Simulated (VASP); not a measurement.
# MnH2O2 (P1) in VASP: single point with r2SCAN+U

Aim: the single point of MnH2O2 with r2SCAN+U.

Program: VASP 6.6.1. These are calculated values, not measurements. Logs are shortened: lines on timing, memory, paths and dates and some standing lists are left out, and cuts for length are marked.

## Step 1: The structure

The typed cell holds 5 atoms: a = 3.400 Å, b = 3.259 Å, c = 4.389 Å, α = 92.42°, β = 87.70°, γ = 122.70°.

## Step 2: Single point, r2SCAN+U, collinear spin, ferromagnetic start

The input, run.py:

```python
from ase.calculators.vasp import Vasp
from ase.dft.bandgap import bandgap
from ase.io import read

atoms = read('POSCAR')
atoms.set_initial_magnetic_moments([4.0, 0.0, 0.0, 0.0, 0.0])
calc = Vasp(
    directory='calc',
    xc='r2scan',
    pp='PBE',
    setups='recommended',
    prec='Accurate',
    encut=520,
    ediff=1e-05,
    ismear=-5,
    sigma=0.05,
    lreal=False,
    lasph=True,
    nelm=150,
    algo='Normal',
    isif=2,
    lwave=False,
    lcharg=True,
    ispin=2,
    lorbit=11,
    lmaxmix=4,
    ldautype=2,
    ldauprint=1,
    lmixtau=True,
    lelf=True,
    lvhar=True,
    nelmdl=-8,
    ldau_luj={'Mn': {'L': 2, 'U': 3, 'J': 0}},
    kpts=[9, 10, 6],
    gamma=True,
)
atoms.calc = calc

print('energy (eV):', atoms.get_potential_energy())
print('free energy (eV):', atoms.get_potential_energy(force_consistent=True))
print('forces (eV/A):')
print(atoms.get_forces())
print('stress (eV/A^3, Voigt):', atoms.get_stress())
print('Fermi level (eV):', calc.get_fermi_level())
print('moment (muB):', atoms.get_magnetic_moment())
print('site moments (muB):', atoms.get_magnetic_moments())
gap, top, bottom = bandgap(calc)
print('band gap (eV):', gap, 'from (spin, k, band)', top, 'to', bottom)
```

The input, POSCAR:

```
MnH2O2
1.0
    3.3996315100     -0.0358927900      0.0656918000
   -1.7308998200      2.7610896800     -0.0673638900
    0.0905536500     -0.0549426600      4.3874462600
Mn H O
1 2 2
Direct
    0.0007258800      0.0003566100      0.9981279800
    0.3325857000      0.6658818300      0.4448770600
    0.6626398600      0.3281237400      0.5528572200
    0.3369113400      0.6738887900      0.2280600900
    0.6671372200      0.3317490300      0.7760776500
```

Potentials or basis: VASP PAW PBE potentials, release 64 (Mn_pv, H, O).

Run with:

```bash
> python run.py
```

The log of the run:

```text
energy (eV): -39.823082
free energy (eV): -39.823082
forces (eV/A):
[[-0.01708577  0.13653018  0.1627772 ]
 [-0.0402156  -0.03911559  0.76201116]
 [ 0.08002837  0.00925288  0.55934672]
 [-0.21294586  0.26876819  0.27061347]
 [ 0.19021886 -0.37543566 -1.75474854]]
stress (eV/A^3, Voigt): [-0.04123613 -0.09749612 -0.07633716 -0.01853673  0.01841156 -0.01194039]
Fermi level (eV): 4.26130765
moment (muB): 4.9999991
site moments (muB): [4.633 0.006 0.007 0.065 0.066]
band gap (eV): 1.6503000000000005 from (spin, k, band) (np.int64(0), np.int64(226), np.int64(15)) to (np.int64(0), np.int64(0), np.int64(16))
```

OUTCAR:

```text
ENCUT = 520.000000
   EDIFF = 1.00e-05
   METAGGA = R2SCAN
   PREC = Accurate
   ISIF = 2
   ISMEAR = -5
   ISPIN = 2
   LORBIT = 11
   NELM = 150
   NELMDL = -8
   LASPH = .TRUE.
   LREAL = .FALSE.

 ion  position               nearest neighbor table
   1  0.001  0.000  0.998-   5 2.06   4 2.08   5 2.13   4 2.14   5 2.21   4 2.23
   2  0.333  0.666  0.445-   4 0.95
   3  0.663  0.328  0.553-   5 0.98
   4  0.337  0.674  0.228-   2 0.95   1 2.08   1 2.14   1 2.23
   5  0.667  0.332  0.776-   3 0.98   1 2.06   1 2.13   1 2.21

  LATTYP: Found a triclinic cell.
 ALAT       =     3.2594736234
 B/A-ratio  =     0.9803800330
 C/A-ratio  =     1.3464519356
 COS(alpha) =     0.0004246942
 COS(beta)  =     0.0422229450
 COS(gamma) =     0.4451173002

  Lattice vectors:

 A1 = (  -1.7308998200,   2.7610896800,  -0.0673638900)
 A2 = (   1.6687316900,   2.7251968900,  -0.0016720900)
 A3 = (  -0.0905536500,   0.0549426600,  -4.3874462600)

Analysis of symmetry for initial positions (statically):
=====================================================================
 Subroutine PRICEL returns:
 Original cell was already a primitive cell.

 Routine SETGRP: Setting up the symmetry group for a
 triclinic supercell.

 Subroutine GETGRP returns: Found  1 space group operations
 (whereof  1 operations were pure point group operations)
 out of a pool of  2 trial point group operations.

The static configuration has the point symmetry C_1 .

Analysis of symmetry for dynamics (positions and initial velocities):
=====================================================================
 Subroutine PRICEL returns:
 Original cell was already a primitive cell.

 Routine SETGRP: Setting up the symmetry group for a
 triclinic supercell.

 Subroutine GETGRP returns: Found  1 space group operations
 (whereof  1 operations were pure point group operations)
 out of a pool of  2 trial point group operations.

The dynamic configuration has the point symmetry C_1 .

Analysis of structural, dynamic, and magnetic symmetry:
=====================================================================
 Subroutine PRICEL returns:
 Original cell was already a primitive cell.

 Routine SETGRP: Setting up the symmetry group for a
 triclinic supercell.

 Subroutine GETGRP returns: Found  1 space group operations
 (whereof  1 operations were pure point group operations)
 out of a pool of  2 trial point group operations.

The overall configuration has the point symmetry C_1 .

 Subroutine INISYM returns: Found  1 space group operations
 (whereof  1 operations are pure point group operations),
[... 149 lines left out ...]
 Free energy of the ion-electron system (eV)
  ---------------------------------------------------
  ext. energy  EPLUGINS =         0.00000000
  ---------------------------------------------------
  free energy    TOTEN  =       -48.76583871 eV

  energy without entropy =      -48.76583871  energy(sigma->0) =      -48.76583871

atom =   1  type =  1  l = 2

 onsite density matrix

spin component  1

  0.9611 -0.0025  0.0000 -0.0179  0.0015
 -0.0025  0.9666  0.0028  0.0020 -0.0245
  0.0000  0.0028  0.9344 -0.0007 -0.0003
 -0.0179  0.0020 -0.0007  0.9653 -0.0024
  0.0015 -0.0245 -0.0003 -0.0024  0.9654

spin component  2

  0.0387 -0.0037 -0.0016 -0.0255  0.0026
 -0.0037  0.0576 -0.0003  0.0034 -0.0383
 -0.0016 -0.0003  0.0086  0.0012  0.0016
 -0.0255  0.0034  0.0012  0.0483 -0.0043
  0.0026 -0.0383  0.0016 -0.0043  0.0468

 occupancies and eigenvectors

  o =  0.0083  v =  0.0000  0.0000  0.0000  0.0000  0.0000 -0.0496  0.1092 -0.9810  0.0036  0.1526      0.0000  0.0000  0.0000  0.0000  0.0000  0.0000  0.0000  0.0000  0.0000  0.0000
  o =  0.0134  v =  0.0000  0.0000  0.0000  0.0000  0.0000  0.1898  0.6275  0.1724  0.1600  0.7175      0.0000  0.0000  0.0000  0.0000  0.0000  0.0000  0.0000  0.0000  0.0000  0.0000
  o =  0.0178  v =  0.0000  0.0000  0.0000  0.0000  0.0000 -0.7444  0.1569  0.0806 -0.6188  0.1784      0.0000  0.0000  0.0000  0.0000  0.0000  0.0000  0.0000  0.0000  0.0000  0.0000
  o =  0.0675  v =  0.0000  0.0000  0.0000  0.0000  0.0000  0.6117  0.2202 -0.0373 -0.7370 -0.1810      0.0000  0.0000  0.0000  0.0000  0.0000  0.0000  0.0000  0.0000  0.0000  0.0000
  o =  0.0930  v =  0.0000  0.0000  0.0000  0.0000  0.0000 -0.1823  0.7219 -0.0077  0.2196 -0.6303      0.0000  0.0000  0.0000  0.0000  0.0000  0.0000  0.0000  0.0000  0.0000  0.0000
  o =  0.9339  v = -0.0063  0.1868 -0.9726 -0.0258  0.1357  0.0000  0.0000  0.0000  0.0000  0.0000      0.0000  0.0000  0.0000  0.0000  0.0000  0.0000  0.0000  0.0000  0.0000  0.0000
  o =  0.9417  v =  0.1619  0.6579  0.2175  0.1413  0.6882  0.0000  0.0000  0.0000  0.0000  0.0000      0.0000  0.0000  0.0000  0.0000  0.0000  0.0000  0.0000  0.0000  0.0000  0.0000
  o =  0.9454  v = -0.7297  0.1388  0.0696 -0.6488  0.1502  0.0000  0.0000  0.0000  0.0000  0.0000      0.0000  0.0000  0.0000  0.0000  0.0000  0.0000  0.0000  0.0000  0.0000  0.0000
  o =  0.9796  v =  0.6201  0.2513  0.0278 -0.6988 -0.2515  0.0000  0.0000  0.0000  0.0000  0.0000      0.0000  0.0000  0.0000  0.0000  0.0000  0.0000  0.0000  0.0000  0.0000  0.0000
  o =  0.9923  v = -0.2385  0.6707  0.0327  0.2647 -0.6498  0.0000  0.0000  0.0000  0.0000  0.0000      0.0000  0.0000  0.0000  0.0000  0.0000  0.0000  0.0000  0.0000  0.0000  0.0000

 BZINTS: Fermi energy:    4.261308;   27.000000 electrons
         Band energy:-0.346605E+03;  BLOECHL correction:    0.000000

 number of electron      26.9999994 magnetization       4.9999991

 Free energy of the ion-electron system (eV)
  ---------------------------------------------------
  ext. energy  EPLUGINS =         0.00000000
  ---------------------------------------------------
  free energy    TOTEN  =       -39.82308200 eV

  energy without entropy =      -39.82308200  energy(sigma->0) =      -39.82308200

 E-fermi :   4.2613     XC(G=0): -11.1033

 val. band max:        4.1021787139   @ k =  -0.0000   0.0000   0.5000
 cond. band min:       5.7525068151   @ k =   0.0000   0.0000   0.0000
 fundamental gap:      1.6503281011
 Fermi energy:         4.2613076536

 spin component 1

 k-point     1 :       0.0000    0.0000    0.0000
  band No.  band energies     occupation
      1     -47.4606      1.00000
      2     -47.3468      1.00000
      3     -47.3312      1.00000
      4     -18.2452      1.00000
      5     -16.7963      1.00000
      6      -5.9735      1.00000
[... 1049 lines left out ...]
     18      13.0137      0.00000
     19      14.7328      0.00000

 [... further k-points ...]
[... 5 lines left out ...]
  --------------------------------------------------------------------------------------
  -------------------------------------------------------------------------------------
  Total        1.6860815      3.9864653      3.1213079      0.4882516      0.7580612     -0.7528203
  in kB       66.0675671    156.2060100    122.3056056     19.1316950     29.7039381    -29.4985758
  external PRESSURE =     114.8597276 kB  Pullay stress =       0.0000000 kB

 VOLUME and BASIS-vectors are now :
 -----------------------------------------------------------------------------
  energy-cutoff  :      520.00
  volume of cell :       40.89
      direct lattice vectors                 reciprocal lattice vectors
     3.399631510 -0.035892790  0.065691800     0.296182080  0.185581175 -0.003789003
    -1.730899820  2.761089680 -0.067363890     0.003763125  0.364644428  0.004488664
     0.090553650 -0.054942660  4.387446260    -0.004376859  0.002820024  0.228048669

 POSITION                                       TOTAL-FORCE (eV/Angst)
 -----------------------------------------------------------------------------------
      0.09223     -0.05388      4.37926        -0.017086      0.136530      0.162777
      0.01838      1.80218      1.92887        -0.040216     -0.039116      0.762011
      1.73485      0.85182      2.44706         0.080028      0.009253      0.559347
     -0.00041      1.83604      0.97734        -0.212946      0.268768      0.270613
      1.76407      0.84940      3.42648         0.190219     -0.375436     -1.754749
 -----------------------------------------------------------------------------------
    total drift:                                0.006464      0.018011      0.004317

  FREE ENERGIE OF THE ION-ELECTRON SYSTEM (eV)
  ---------------------------------------------------
  free  energy   TOTEN  =       -39.8230819956 eV

  energy  without entropy=      -39.8230819956  energy(sigma->0) =      -39.82308200

 total charge

# of ion       s       p       d       tot
------------------------------------------
    1        0.217   6.195   4.973  11.384
    2        0.642   0.150   0.000   0.792
    3        0.610   0.128   0.000   0.738
    4        1.565   3.628   0.000   5.193
    5        1.564   3.612   0.000   5.175
--------------------------------------------------
tot          4.597  13.712   4.973  23.282

 magnetization (x)

# of ion       s       p       d       tot
------------------------------------------
    1        0.024   0.025   4.584   4.633
    2        0.004   0.002   0.000   0.006
    3        0.005   0.002   0.000   0.007
    4        0.014   0.052   0.000   0.065
    5        0.014   0.052   0.000   0.066
--------------------------------------------------
tot          0.061   0.132   4.584   4.777
```

INCAR:

```text
ENCUT = 520.000000
SIGMA = 0.050000
EDIFF = 1.00e-05
ALGO = Normal
METAGGA = R2SCAN
PREC = Accurate
ISIF = 2
ISMEAR = -5
ISPIN = 2
LDAUPRINT = 1
LDAUTYPE = 2
LMAXMIX = 4
LORBIT = 11
NELM = 150
NELMDL = -8
LASPH = .TRUE.
LCHARG = .TRUE.
LELF = .TRUE.
LVHAR = .TRUE.
LWAVE = .FALSE.
LMIXTAU = .TRUE.
LREAL = .FALSE.
LDAU = .TRUE.
LDAUL = 2 -1 -1
LDAUU = 3.000 0.000 0.000
LDAUJ = 0.000 0.000 0.000
MAGMOM = 1*4.0000 4*0.0000
```

It took 12 min on 1 thread of Intel Xeon 6975P-C (Granite Rapids), shared host; peak memory 0.46 GiB.

What came out:

| Item | Value |
| --- | --- |
| Free energy | -39.8231 eV |
| Pressure | 11.5 GPa |
| Largest force | 1.805 eV/Å |
| Band gap on the k mesh | 1.65 eV, indirect (least direct gap 1.90 eV) |
| Net moment | 5.00 μB per cell |
| Site moments | Mn +4.63; H +0.01; O +0.07 μB |
| Valence electrons inside the program's atomic spheres | Mn 11.38; H 0.79, 0.74; O 5.19, 5.17 |

Forces in eV/Å, atoms in the order of the input:
```
Mn  -0.017  0.137  0.163
H   -0.040 -0.039  0.762
H    0.080  0.009  0.559
O   -0.213  0.269  0.271
O    0.190 -0.375 -1.755
```

Levels at points of the mesh, in eV from the valence-band top:
Spin up:
```csv
k point,band 12,band 13,band 14,band 15,band 16,band 17,band 18,band 19
"(0.00, 0.00, 0.00)",-3.24,-3.19,-2.95,-0.58,-0.25,1.65,5.22,11.17
"(0.00, 0.50, 0.00)",-3.44,-2.86,-2.70,-1.53,-0.45,5.83,7.42,8.07
"(0.00, 0.00, 0.50)",-3.30,-3.26,-3.00,-0.41,0.00,3.64,5.70,10.23
"(0.00, 0.50, 0.50)",-3.26,-2.86,-2.70,-1.33,-0.75,6.20,6.63,8.99
```
Spin down:
```csv
k point,band 7,band 8,band 9,band 10,band 11,band 12,band 13,band 14,band 15,band 16
"(0.00, 0.00, 0.00)",-6.11,-4.51,-4.43,-3.09,-2.97,2.20,4.99,5.10,5.31,5.93
"(0.00, 0.50, 0.00)",-7.57,-6.09,-4.71,-4.59,-3.70,3.55,5.03,5.90,6.26,6.41
"(0.00, 0.00, 0.50)",-7.70,-4.34,-4.20,-3.34,-3.22,4.17,4.56,4.86,5.06,6.49
"(0.00, 0.50, 0.50)",-8.32,-4.90,-4.44,-4.26,-4.13,4.49,5.46,5.88,6.10,6.61
```

Eigenvalues of the final occupation matrices:
```tsv
site	spin	trace	eigenvalues
site 1 d	1	4.79	0.93 0.94 0.95 0.98 0.99
site 1 d	2	0.20	0.01 0.01 0.02 0.07 0.09
```

Caveat: the PAW data sets were made with another functional, which shifts forces and pressure a little; an odd mesh through Γ misses points on the zone boundary, where band edges often lie; a cell with one magnetic atom can't hold antiferromagnetic order, which such compounds often take.
